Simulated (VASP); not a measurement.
# HgSe (Fm-3m) in VASP: single point with PBE+D3(BJ)

Aim: the single point of HgSe with PBE+D3(BJ).

Everything below comes from runs of VASP 6.6.1. Logs are shortened: lines on timing, memory, paths and dates and some standing lists are left out, and cuts for length are marked.

**1. The structure**

It takes space group Fm-3m (No. 225, cubic). Conventional cell: a = 5.809 Å, b = 5.809 Å, c = 5.809 Å, α = 90.00°, β = 90.00°, γ = 90.00°. Hg (site symmetry m-3m) is surrounded by 6 Se at 2.90 Å. Around Se (site symmetry m-3m) lie 6 Hg at 2.90 Å.

Measurements of this composition are mostly on another form, of space group No. 216.

**2. Single point, PBE+D3(BJ)**

The input, INCAR:

```
SYSTEM = HgSe
ALGO = Fast ; EDIFF = 1E-7
ENCUT = 520 ; GGA = PE
ISIF = 2 ; ISMEAR = 0
IVDW = 12 ; LASPH = .TRUE.
LCHARG = .FALSE. ; LREAL = .FALSE.
LWAVE = .FALSE. ; NBANDS = 16
NELM = 100 ; PREC = Accurate
SIGMA = 0.15
```

The input, KPOINTS:

```
k-points
0
G
  14 14 14
  0 0 0
```

The input, POSCAR:

```
HgSe
1.0
    0.0000000000      2.9046120000      2.9046120000
    2.9046120000      0.0000000000      2.9046120000
    2.9046120000      2.9046120000      0.0000000000
Hg Se
1 1
Direct
    0.0000000000      0.0000000000      0.0000000000
    0.5000000000      0.5000000000      0.5000000000
```

Potentials or basis: VASP PAW PBE potentials, release 64 (Hg, Se).

The run is started by

```bash
$ cat potpaw_PBE.64/Hg/POTCAR potpaw_PBE.64/Se/POTCAR > POTCAR
$ mpirun -np 1 vasp_std > vasp.out
```

OUTCAR:

```text
SYSTEM = HgSe
   EDIFF = 1E-7
   ENCUT = 520
   GGA = PE
   ISIF = 2
   ISMEAR = 0
   IVDW = 12
   LASPH = .TRUE.
   LREAL = .FALSE.
   NELM = 100
   PREC = Accurate
 IVDW          = 12

 ion  position               nearest neighbor table
   1  0.000  0.000  0.000-   2 2.90   2 2.90   2 2.90   2 2.90   2 2.90   2 2.90
   2  0.500  0.500  0.500-   1 2.90   1 2.90   1 2.90   1 2.90   1 2.90   1 2.90

  LATTYP: Found a face centered cubic cell.
 ALAT       =     5.8092240000

  Lattice vectors:

 A1 = (   0.0000000000,   2.9046120000,   2.9046120000)
 A2 = (   2.9046120000,   0.0000000000,   2.9046120000)
 A3 = (   2.9046120000,   2.9046120000,   0.0000000000)

Analysis of symmetry for initial positions (statically):
=====================================================================
 Subroutine PRICEL returns:
 Original cell was already a primitive cell.

 Routine SETGRP: Setting up the symmetry group for a
 face centered cubic supercell.

 Subroutine GETGRP returns: Found 48 space group operations
 (whereof 48 operations were pure point group operations)
 out of a pool of 48 trial point group operations.

The static configuration has the point symmetry O_h .

Analysis of symmetry for dynamics (positions and initial velocities):
=====================================================================
 Subroutine PRICEL returns:
 Original cell was already a primitive cell.

 Routine SETGRP: Setting up the symmetry group for a
 face centered cubic supercell.

 Subroutine GETGRP returns: Found 48 space group operations
 (whereof 48 operations were pure point group operations)
 out of a pool of 48 trial point group operations.

The dynamic configuration has the point symmetry O_h .

 Subroutine INISYM returns: Found 48 space group operations
 (whereof 48 operations are pure point group operations),
 and found     1 'primitive' translations

----------------------------------------------------------------------------------------

                                     Primitive cell

  volume of cell :      49.0111

  direct lattice vectors                    reciprocal lattice vectors
     0.000000000  2.904612000  2.904612000    -0.172140031  0.172140031  0.172140031
     2.904612000  0.000000000  2.904612000     0.172140031 -0.172140031  0.172140031
     2.904612000  2.904612000  0.000000000     0.172140031  0.172140031 -0.172140031

  length of vectors
     4.107741684  4.107741684  4.107741684     0.298155280  0.298155280  0.298155280

  position of ions in fractional coordinates (direct lattice)
     0.000000000  0.000000000  0.000000000
     0.500000000  0.500000000  0.500000000

  ion indices of the primitive-cell ions
   primitive index   ion index
                 1           1
                 2           2

----------------------------------------------------------------------------------------

 KPOINTS: k-points

Automatic generation of k-mesh.
 Grid dimensions read from file:
 generate k-points for:   14   14   14

 Generating k-lattice:

  Cartesian coordinates                     Fractional coordinates (reciprocal lattice)
    -0.012295717  0.012295717  0.012295717     0.071428571  0.000000000  0.000000000
     0.012295717 -0.012295717  0.012295717     0.000000000  0.071428571  0.000000000
     0.012295717  0.012295717 -0.012295717     0.000000000  0.000000000  0.071428571

  Length of vectors
     0.021296806  0.021296806  0.021296806

  Shift w.r.t. Gamma in fractional coordinates (k-lattice)
     0.000000000  0.000000000  0.000000000

 Subroutine IBZKPT returns following result:
 ===========================================

 Found    104 irreducible k-points:

 Following reciprocal coordinates:
            Coordinates               Weight
  0.000000  0.000000  0.000000      1.000000
  0.071429  0.000000  0.000000      8.000000
  0.142857  0.000000  0.000000      8.000000
  0.214286  0.000000  0.000000      8.000000
  0.285714  0.000000  0.000000      8.000000
  0.357143  0.000000  0.000000      8.000000
[... 16 lines left out ...]
  0.214286  0.142857  0.000000     24.000000
  0.285714  0.142857  0.000000     24.000000
 [... further k-points ...]
   k-points           NKPTS =    104   k-points in BZ     NKDIM =    104   number of bands    NBANDS=     16
   number of dos      NEDOS =    301   number of ions     NIONS =      2
   total plane-waves  NPLWV =  32768
   dimension x,y,z NGX =    32 NGY =   32 NGZ =   32
   dimension x,y,z NGXF=    64 NGYF=   64 NGZF=   64
   ions per type =               1   1
   NGX,Y,Z   is equivalent  to a cutoff of  12.95, 12.95, 12.95 a.u.
   NGXF,Y,Z  is equivalent  to a cutoff of  25.90, 25.90, 25.90 a.u.
 SYSTEM =  HgSe
   PREC   = accura    normal or accurate (medium, high low for compatibility)
   ISTART =      0    job   : 0-new  1-cont  2-samecut
   ICHARG =      2    charge: 1-file 2-atom 10-const
   ISPIN  =      1    spin polarized calculation?
   LNONCOLLINEAR =      F non collinear calculations
   LSORBIT =      F    spin-orbit coupling
   LASPH  =      T    aspherical Exc in radial PAW
   ENCUT  =  520.0 eV  38.22 Ry    6.18 a.u.   7.64  7.64  7.64*2*pi/ulx,y,z
   NELM   =    100;   NELMIN=  2; NELMDL= -5     # of ELM steps
   EDIFF  = 0.1E-06   stopping-criterion for ELM
   LREAL  =      F    real-space projection
   EDIFFG = 0.1E-05   stopping-criterion for IOM
   NSW    =      0    number of steps for IOM
   IBRION =     -1    ionic relax: 0-MD 1-quasi-New 2-CG
   NFREE  =      0    steps in history (QN), initial steepest desc. (CG)
   ISIF   =      2    stress and relaxation
   ISYM   =      2    0-nonsym 1-usesym 2-fastsym
   POTIM  = 0.5000    time-step for ionic-motion
   TEBEG  =    0.0;   TEEND  =   0.0 temperature during run
   PSTRESS=    0.0 pullay stress
   NELECT =      18.0000    total number of electrons
   NUPDOWN=      -1.0000    fix difference up-down
   EMIN   =  10.00;   EMAX   =-10.00  energy-range for DOS
   EFERMI =   0.00;   METHOD = LEGACY
   ISMEAR =     0;   SIGMA  =   0.15  broadening in eV -4-tet -1-fermi 0-gaus
   EFERMI_NEDOS =   21; number of points for ismear=-14 and -15
   IALGO  =     68    algorithm
   IMIX   =      4    mixing-type and parameters
     AMIX     =   0.40;   BMIX     =  1.00
     AMIX_MAG =   1.60;   BMIX_MAG =  1.00
  volume/ion in A,a.u.               =      24.51       165.37
  Fermi-wavevector in a.u.,A,eV,Ry     =   1.172378  2.215473 18.700792  1.374469
  Thomas-Fermi vector in A             =   2.308807
   LORBIT       =      0    0 simple, 1 ext, 2 COOP (PROOUT), +10 PAW based schemes
   GGA     = PE    functional components
   LHFCALC =     F    Hartree Fock is set to
   AEXX    =    0.0000 exact exchange contribution
   IVDW    =    12    specifies the selected vdW correction
   LEPSILON=     F    determine dielectric tensor
   LRPA    =     F    only Hartree local field effects (RPA)
 non-spin polarized calculation
 RMM-DIIS sequential band-by-band and
 Gauss-broadening in eV      SIGMA  =   0.15
  energy-cutoff  :      520.00
  volume of cell :       49.01
 maximum number of plane-waves:      1363
   NGX = 15   NGY = 15   NGZ = 15

 number of electron      18.0000003 magnetization

 Free energy of the ion-electron system (eV)
  ---------------------------------------------------
  ext. energy  EPLUGINS =         0.00000000
  ---------------------------------------------------
  free energy    TOTEN  =        -3.77355035 eV

  energy without entropy =       -3.76083159  energy(sigma->0) =       -3.76719097

 E-fermi :   2.5272     XC(G=0): -10.0292

 val. band max:        2.4703618251   @ k =   0.3571   0.0000   0.0000
 cond. band min:       2.5405682279   @ k =   0.5000   0.0714   0.0000
 fundamental gap:      0.0702064029
 Fermi energy:         2.5271772464

 k-point     1 :       0.0000    0.0000    0.0000
  band No.  band energies     occupation
      1     -10.7080      2.00000
      2      -3.7659      2.00000
      3      -3.7659      2.00000
      4      -3.7453      2.00000
      5      -3.7453      2.00000
      6      -3.7453      2.00000
[... 8 lines left out ...]
     15      12.1630      0.00000
     16      12.1630      0.00000

 k-point     2 :       0.0714    0.0000    0.0000
  band No.  band energies     occupation
      1     -10.6704      2.00000
      2      -3.7894      2.00000
      3      -3.7894      2.00000
      4      -3.7533      2.00000
      5      -3.7355      2.00000
      6      -3.7355      2.00000
[... 8 lines left out ...]
     15      12.1729      0.00000
     16      12.1729      0.00000

 k-point     3 :       0.1429    0.0000    0.0000
  band No.  band energies     occupation
      1     -10.5618      2.00000
      2      -3.8578      2.00000
      3      -3.8578      2.00000
      4      -3.7824      2.00000
      5      -3.7037      2.00000
      6      -3.7037      2.00000
[... 8 lines left out ...]
     15      12.3887      0.00000
     16      12.3887      0.00000

 k-point     4 :       0.2143    0.0000    0.0000
  band No.  band energies     occupation
      1     -10.3945      2.00000
      2      -3.9529      2.00000
      3      -3.9529      2.00000
      4      -3.8481      2.00000
      5      -3.6564      2.00000
      6      -3.6564      2.00000
[... 8 lines left out ...]
     15      12.7852      0.00000
     16      12.7852      0.00000

 k-point     5 :       0.2857    0.0000    0.0000
  band No.  band energies     occupation
      1     -10.1917      2.00000
      2      -4.0531      2.00000
      3      -4.0531      2.00000
      4      -3.9728      2.00000
      5      -3.6028      2.00000
      6      -3.6028      2.00000
[... 8 lines left out ...]
     15      13.3336      0.00000
     16      13.3336      0.00000

 k-point     6 :       0.3571    0.0000    0.0000
  band No.  band energies     occupation
      1      -9.9894      2.00000
      2      -4.1571      2.00000
      3      -4.1391      2.00000
      4      -4.1391      2.00000
      5      -3.5537      2.00000
      6      -3.5537      2.00000
[... 8 lines left out ...]
     15      13.9957      0.00000
     16      13.9957      0.00000

 k-point     7 :       0.4286    0.0000    0.0000
  band No.  band energies     occupation
      1      -9.8355      2.00000
      2      -4.3359      2.00000
      3      -4.1964      2.00000
      4      -4.1964      2.00000
      5      -3.5193      2.00000
      6      -3.5193      2.00000
[... 8 lines left out ...]
     15      14.6619      0.00000
     16      14.6619      0.00000

 k-point     8 :       0.5000    0.0000    0.0000
  band No.  band energies     occupation
      1      -9.7772      2.00000
      2      -4.4106      2.00000
      3      -4.2164      2.00000
      4      -4.2164      2.00000
      5      -3.5068      2.00000
      6      -3.5068      2.00000
[... 8 lines left out ...]
     15      14.9986      0.00000
     16      14.9986      0.00000

 k-point     9 :       0.0714    0.0714    0.0000
  band No.  band energies     occupation
      1     -10.6585      2.00000
      2      -3.8260      2.00000
      3      -3.7595      2.00000
      4      -3.7546      2.00000
      5      -3.7364      2.00000
      6      -3.7364      2.00000
[... 8 lines left out ...]
     15      12.9278      0.00000
     16      12.9279      0.00000
[... 172 lines left out ...]
 k-point    19 :      -0.2143    0.0714    0.0000
  band No.  band energies     occupation
      1     -10.3064      2.00000
      2      -4.0301      2.00000
      3      -3.9916      2.00000
      4      -3.8490      2.00000
      5      -3.6545      2.00000
      6      -3.6122      2.00000
[... 8 lines left out ...]
     15      12.4715      0.00000
     16      13.7001      0.00000

 k-point    20 :      -0.1429    0.0714    0.0000
  band No.  band energies     occupation
      1     -10.4831      2.00000
      2      -3.9343      2.00000
      3      -3.8840      2.00000
      4      -3.7914      2.00000
      5      -3.6990      2.00000
      6      -3.6644      2.00000
[... 8 lines left out ...]
     15      12.5507      0.00000
     16      13.1674      0.00000

 k-point    21 :      -0.0714    0.0714    0.0000
  band No.  band energies     occupation
      1     -10.6097      2.00000
      2      -3.8482      2.00000
      3      -3.8104      2.00000
      4      -3.7638      2.00000
      5      -3.7271      2.00000
      6      -3.7093      2.00000
[... 8 lines left out ...]
     15      12.5837      0.00000
     16      12.6791      0.00000

 k-point    22 :       0.1429    0.1429    0.0000
  band No.  band energies     occupation
      1     -10.5220      2.00000
      2      -3.9745      2.00000
      3      -3.7806      2.00000
      4      -3.7417      2.00000
      5      -3.7084      2.00000
      6      -3.7084      2.00000
[... 8 lines left out ...]
     15      14.0617      0.00000
     16      14.0617      0.00000

 k-point    23 :       0.2143    0.1429    0.0000
  band No.  band energies     occupation
      1     -10.4087      2.00000
      2      -4.0585      2.00000
      3      -3.8020      2.00000
      4      -3.7803      2.00000
      5      -3.6839      2.00000
      6      -3.6556      2.00000
[... 8 lines left out ...]
     15      14.0595      0.00000
     16      14.2626      0.00000

 k-point    24 :       0.2857    0.1429    0.0000
  band No.  band energies     occupation
      1     -10.2507      2.00000
      2      -4.1341      2.00000
      3      -3.8603      2.00000
      4      -3.8401      2.00000
      5      -3.6503      2.00000
      6      -3.5932      2.00000
[... 8 lines left out ...]
     15      13.9741      0.00000
     16      14.4662      0.00000

 [... further k-points ...]

------------------------ aborting loop because EDIFF is reached ----------------------------------------

 Edisp (eV)   -0.78703

 E8    (eV) :    -0.3436

  FORCE on cell =-STRESS in cart. coord.  units (eV):
  Direction    XX          YY          ZZ          XY          YZ          ZX
  --------------------------------------------------------------------------------------
  -------------------------------------------------------------------------------------
  Total      -0.84045    -0.84045    -0.84045     0.00000     0.00000    -0.00000
  in kB     -27.47435   -27.47435   -27.47435     0.00000     0.00000    -0.00000
  external pressure =      -27.47 kB  Pullay stress =        0.00 kB

 VOLUME and BASIS-vectors are now :
 -----------------------------------------------------------------------------
  energy-cutoff  :      520.00
  volume of cell :       49.01
      direct lattice vectors                 reciprocal lattice vectors
     0.000000000  2.904612000  2.904612000    -0.172140031  0.172140031  0.172140031
     2.904612000  0.000000000  2.904612000     0.172140031 -0.172140031  0.172140031
     2.904612000  2.904612000  0.000000000     0.172140031  0.172140031 -0.172140031

 POSITION                                       TOTAL-FORCE (eV/Angst)
 -----------------------------------------------------------------------------------
      0.00000      0.00000      0.00000         0.000000     -0.000000      0.000000
      2.90461      2.90461      2.90461        -0.000000      0.000000     -0.000000
 -----------------------------------------------------------------------------------
    total drift:                                0.000000     -0.000000     -0.000000

  FREE ENERGIE OF THE ION-ELECTRON SYSTEM (eV)
  ---------------------------------------------------
  free  energy   TOTEN  =        -4.5605791664 eV

  energy  without entropy=       -4.5478604048  energy(sigma->0) =       -4.55421979
```

Run time: 64 s. Hardware: 1 thread of Intel Xeon Platinum 8259CL at 2.50GHz (Skylake/Cascade Lake), shared host; peak memory 0.25 GiB.

Results:

```
Free energy                : -4.5606 eV
Pressure                   : -2.7 GPa
Band gap on the k mesh     : none (metal or under the smearing width)
Dispersion energy per atom : -0.394 eV
```

Levels at points of the mesh, in eV from the Fermi level:
```tsv
k point	band 5	band 6	band 7	band 8	band 9	band 10	band 11	band 12	band 13	band 14
(0.00, 0.00, 0.00)	-6.27	-6.27	-1.39	-0.94	-0.94	-0.94	9.19	9.19	9.19	9.64
(0.50, 0.00, 0.00)	-6.03	-6.03	-5.03	0.18	0.18	2.89	4.32	5.17	5.17	11.40
(0.50, 0.50, 0.00)	-5.95	-5.52	-4.14	-2.26	-2.26	-2.09	6.19	9.21	9.97	9.97
```

Caveat: pairwise dispersion overbinds metals, which lowers pressure and volume. The run has no spin-orbit coupling, so splittings on Hg are missing.
